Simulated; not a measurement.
# TaN (P-6m2) under several functionals

Plane-wave DFT with scalar-relativistic PAW potentials. The same structure was relaxed (cell and atoms, symmetry kept) in separate runs at each level. No spin polarisation.

| level | cutoff (eV) | k mesh | V (Å³/atom) | a (Å) | c (Å) | B0 (GPa) |
| --- | --- | --- | --- | --- | --- | --- |
| LDA | 420 | 18×18×14 | 10.431 | 2.907 | 2.852 | – |
| PBEsol | 420 | 18×18×14 | 10.628 | 2.924 | 2.871 | 362 |
| PBE+D3(BJ) | 420 | 18×18×14 | 10.698 | 2.929 | 2.881 | – |
| PBE | 420 | 18×18×14 | 10.921 | 2.950 | 2.898 | 336 |

Q: Where does r2SCAN (500 eV, k mesh 18×18×14) fall?

A: V (Å³/atom) 10.768, a (Å) 2.936, c (Å) 2.885, B0 (GPa) 359. Its volume is between those of PBE+D3(BJ) and PBE. The usual order of volumes, LDA < PBEsol < PBE, holds here (10.431, 10.628, 10.921 Å³/atom). As a rule LDA overbinds; PBEsol, built on the gradient expansion of slowly varying densities, lies between LDA and PBE; PBE's stronger gradient term for exchange weakens bonds. Adding D3 to PBE changes the volume by -2.0 %; the term is attractive, so it pulls cells in. In metals the pairwise form ignores screening by the conduction electrons and often pulls in too far. r2SCAN lies 1.4 % under PBE in volume. B0 goes from 361.9 to 336.1 GPa as the volume grows by 2.8 %; on one curve with B' = 4.3 the volume alone, B ∝ V^(−B'), would give 321.8 GPa, and the rest of the difference is the functional's own stiffness.

Spin–orbit coupling is left out, which can shift energies with elements as heavy as these.

This form isn't the usual stable structure of the compound.

Time and hardware: 26 of the runs behind this (inputs of 2 atoms) took 9.6 s to 2.6 min of wall time each (median 63 s), on 1 to 4 threads of various AMD EPYC, Arm Neoverse and Intel Xeon processors. Among them: PBE+D3(BJ) cell relaxation, 9.6 s on 4 threads; PBEsol cell relaxation, 2.6 min on one thread. The times give a sense of scale, and aren't a controlled comparison. The hosts were shared, so the times are rough. The program was a development build.
